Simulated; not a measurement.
## Energy landscape near a LiAlO$_{2}$ structure

All numbers below come from DFT PBE, scalar-relativistic, plane waves, PAW.

Plane waves to 420 eV, a k mesh through Γ of 9×9×9 on the computed 4-atom cell and Gaussian smearing (0.02 eV); no spin polarisation.

Reference cell:

```
CELL_PARAMETERS angstrom
1.39662 0.80634 4.70567
-1.39662 0.80634 4.70567
0.00000 -1.61267 4.70567
ATOMIC_POSITIONS crystal
Li 0.00000 0.00000 0.00000
Al 0.50000 0.50000 0.50000
O 0.23861 0.23861 0.23861
O 0.76139 0.76139 0.76139
```

Each variant moves atoms of this cell by the vectors given, if any (Å), and then applies a symmetric strain (tensor components, Cartesian axes). The reference cell isn't relaxed at this level. Energies are per atom at zero smearing, counted from the reference cell. Pressure is positive in compression.

1. strain (xx yy zz yz xz xy, %) 0.15 0.05 2.88 -2.00 0.00 0.00; moves: Li1 (0.000, 0.015, 0.020); Al2 (0.000, -0.028, 0.062); O3 (0.000, -0.002, 0.011); O4 (0.000, 0.015, -0.094)
2. strain (xx yy zz yz xz xy, %) 2.44 2.44 -0.56 0.00 0.00 0.00; moves: O3 (0.000, 0.000, -0.212); O4 (0.000, 0.000, 0.212)
3. strain (xx yy zz yz xz xy, %) 5.00 1.98 -2.51 1.05 1.83 2.62; moves: Li1 (-0.148, 0.256, 0.000); Al2 (0.045, -0.078, 0.000); O3 (-0.170, -0.217, -0.035); O4 (0.273, 0.039, 0.035)
4. strain (xx yy zz yz xz xy, %) -3.54 -3.54 5.46 0.00 0.00 0.00; moves: O3 (0.000, 0.000, -0.141); O4 (0.000, 0.000, 0.141)
5. strain (xx yy zz yz xz xy, %) -3.94 -3.78 -0.86 -1.18 -0.96 -1.15; moves: Li1 (0.282, -0.052, -0.172); Al2 (-0.127, 0.210, -0.038); O3 (-0.134, -0.062, 0.212); O4 (-0.022, -0.096, -0.003)
6. strain (xx yy zz yz xz xy, %) -0.56 -1.20 -1.42 0.48 0.39 0.34; moves: Li1 (0.046, 0.031, 0.085); Al2 (-0.071, -0.042, -0.161); O3 (0.134, 0.038, -0.041); O4 (-0.108, -0.027, 0.117)
7. strain (xx yy zz yz xz xy, %) 1.16 1.54 2.85 0.89 0.01 0.28; moves: Li1 (0.049, -0.060, 0.031); Al2 (-0.004, 0.070, -0.057); O3 (0.023, 0.069, -0.051); O4 (-0.068, -0.080, 0.078)
8. strain (xx yy zz yz xz xy, %) 6.57 3.35 -4.04 -0.17 0.29 -2.78; moves: Li1 (-0.044, -0.076, 0.000); Al2 (-0.005, -0.009, 0.000); O3 (0.040, 0.033, 0.025); O4 (0.009, 0.051, -0.025)
9. no strain; moves: Al2 (0.000, 0.225, 0.000)
10. strain (xx yy zz yz xz xy, %) -0.70 -0.70 8.30 0.00 0.00 0.00; moves: O3 (0.000, 0.000, 0.085); O4 (0.000, 0.000, -0.085)
11. strain (xx yy zz yz xz xy, %) 6.55 6.55 0.55 0.00 0.00 0.00; moves: O3 (0.000, 0.000, 0.354); O4 (0.000, 0.000, -0.354)
12. strain (xx yy zz yz xz xy, %) 2.03 4.38 5.03 2.00 1.53 0.96; moves: Li1 (0.013, 0.032, -0.013); Al2 (0.008, -0.023, -0.010); O3 (-0.028, -0.015, 0.000); O4 (0.006, 0.006, 0.022)

The reference cell has pressure 7.19 GPa, largest force 0.314 eV/Å and gap 6.61 eV.

Task: Order the variants by energy, lowest first.

Result: 12 (23.0 meV/atom), 1 (48.4 meV/atom), 8 (64.6 meV/atom), 9 (81.9 meV/atom), 7 (84.4 meV/atom), 10 (114.4 meV/atom), 4 (197.3 meV/atom), 3 (257.7 meV/atom), 2 (281.7 meV/atom), 6 (315.2 meV/atom), 5 (437.9 meV/atom), 11 (634.7 meV/atom).

Task: Order them by pressure, highest first.

Result: 5 (40.18 GPa), 4 (33.23 GPa), 6 (30.32 GPa), 2 (23.00 GPa), 9 (13.11 GPa), 3 (12.87 GPa), 7 (6.38 GPa), 1 (-0.90 GPa), 8 (-5.46 GPa), 10 (-8.41 GPa), 12 (-10.00 GPa), 11 (-20.78 GPa).

An odd mesh misses points on the zone edge, so a gap read on it can be too wide.

Run times: 13 timed runs behind this (PBE single point; inputs of 4 atoms) took 3.9 to 38 s of wall time each (median 14 s), on one thread (processor not recorded). Launch command: `dft run input.yaml --threads 1 --pin off --max-ram 1331MiB --backend cpu --events-out ev --progress --plain --runs-dir out`. The program was a development build.
